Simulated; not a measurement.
SrMn2P2:

```
Sr Mn P
1.0
     3.85173    0.00000    0.00000
    -1.92586    3.33569    0.00000
     0.00000    0.00000    7.12575
Sr Mn P
1 2 2
Direct
  0.00000 0.00000 0.00000
  0.33333 0.66667 0.61223
  0.66667 0.33333 0.38777
  0.33333 0.66667 0.29406
  0.66667 0.33333 0.70594
```

The cell is a database's computed one.

| Property | Result |
| --- | --- |
| Program | unnamed code |
| Task | relaxation of cell and atoms |
| Functional | PBEsol |
| Dispersion | D4 |
| Potentials or basis | built-in PAW |
| Cutoff | 420 eV (not typed: the program's choice for these potentials) |
| k mesh | 8 × 8 × 4 |
| Occupations | fermi-dirac, width 0.05 eV |
| Spin | collinear spin, ferromagnetic start |
| Starting moments | [0.0, 4.0, 4.0, 0.0, 0.0] μB |

At the start: volume 18.31 Å³/atom.

**Question.** How do energy, volume and symmetry change on relaxing?

**Answer.** It ends after 6 steps and the volume is 17.05 Å³/atom (-6.9 %); space group P-3m1 (No. 164, to 0.05 Å); moment 3.46 μB per cell.

Step by step:
```
step  energy change (eV)  largest force (eV/Å)  volume (Å³)
   1              0.0000                0.2614        91.55
   2             -0.1007                0.5399        85.71
   3             -0.1374                0.0956        84.96
   4             -0.1385                0.0168        85.29
   5             -0.1385                0.0036        85.23
   6             -0.1378                0.0037        85.23
```

Final structure:
```
Sr Mn P
1.0
     3.74688    0.00000    0.00000
    -1.87344    3.24489    0.00000
     0.00000    0.00000    7.01040
Sr Mn P
1 2 2
Direct
  0.00000 0.00000 0.00000
  0.33333 0.66667 0.61098
  0.66667 0.33333 0.38902
  0.33333 0.66667 0.29392
  0.66667 0.33333 0.70608
```

Caveat: the plane-wave basis is chosen anew once the cell has moved, so the energies of steps on either side of that aren't comparable; only a ferromagnetic start was run, and an antiferromagnetic order may lie lower in energy; the PAW data sets come from PBE, with cores solved anew for the run's functional, which leaves a small shift of forces and pressure.

Run time: the PBEsol+D4 cell relaxation behind this (5 atoms in its input) needed 83 s of wall time on 2 threads of AMD EPYC 7571, with a peak memory of 0.56 GiB. Command: `dft run input.yaml --threads 2 --pin off --max-ram 5632MiB --backend cpu --events-out ev --progress --plain --runs-dir out`. The host was shared with other jobs. The program was a development build.
